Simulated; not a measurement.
## Squeezing GeAs

```
Ge As
1.0
    -1.85750    1.85750    2.91600
     1.85750   -1.85750    2.91600
     1.85750    1.85750   -2.91600
Ge As
1 1
Cartesian
  0.0000 0.0000 0.0000
  0.0000 0.0000 2.4144
```

The base volume is that of a database entry, so it needn't be at zero pressure; the structure needn't be the stable phase, at rest or compressed.

Its volume is scaled at fixed shape and fractional positions.

All numbers are PBEsol results (scalar-relativistic) from the program, with a Γ-centred 14×14×14 k mesh, Fermi–Dirac smearing of 0.05 eV, no spin polarisation. Methods: LAPW: all electrons, basis error target 1 meV/atom; PAW: frozen-core files, cutoff 420 eV; crystal datasets: all electrons, by PAW datasets that the program makes for each cell.

Energies are extrapolated to zero smearing and count from the unscaled cell; pressure is positive in compression; gaps take the mesh and a band path. No temperature or zero-point motion is included.

The PAW files were made under PBE.

```csv
V/V0,V (Å³/atom),P LAPW (GPa),ΔE LAPW (eV/atom),P PAW − LAPW (GPa),ΔE PAW − LAPW (meV/atom)
1.00,20.12,-0.01,0.000,-0.02,0.0
0.75,15.09,43.5,?,0.00,-0.3
0.70,14.09,?,0.853,0.02,-0.3
0.60,12.07,128.1,2.010,0.10,0.4
```

Q: What belongs in the row "0.70", column "P LAPW (GPa)"?

A: 63.2.

Q: Give the missing entry: row "0.75", column "ΔE LAPW (eV/atom)".

A: 0.521.

Q: From the table, what is the rise of the enthalpy H = E + pV up to the last row, and how stiff is the crystal between the last two rows?

A: ΔH = 2.010 eV + (128.1 GPa × 12.07 Å³ + 0.01 GPa × 20.12 Å³) × 0.006242 eV/(GPa·Å³) = 11.66 eV/atom, of which pV makes 83 %. The mean bulk modulus there is −ΔP/Δln V = 421 GPa.

Q: At the smallest volume, how far do crystal datasets lie from LAPW in pressure and in the largest force component?

A: crystal datasets: -0.01 GPa, 0.000 eV/Å, on a LAPW pressure of 128.1 GPa.

Q: How do the Löwdin populations by LAPW change from the unscaled cell to the last row?

A: Ge 4s 1.56 → 1.28, Ge 4p 2.42 → 2.76, As 4s 1.64 → 1.38, As 4p 3.35 → 3.53 electrons an atom. These are projections on the shells that the free atoms fill; 0.06 e a cell lies outside them at the start and 0.10 e at the end.

Time and hardware: 9 timed runs behind this (inputs of 2 atoms) needed 15 s to 2.4 min of wall time each (median 67 s), on one thread of Arm Neoverse V1. Launch command: `dft run input.yaml --threads 1 --pin off --max-ram 2048MiB --backend cpu --events-out ev --progress --plain --runs-dir out`. The hosts were shared, so the times are rough. The program was a development build.
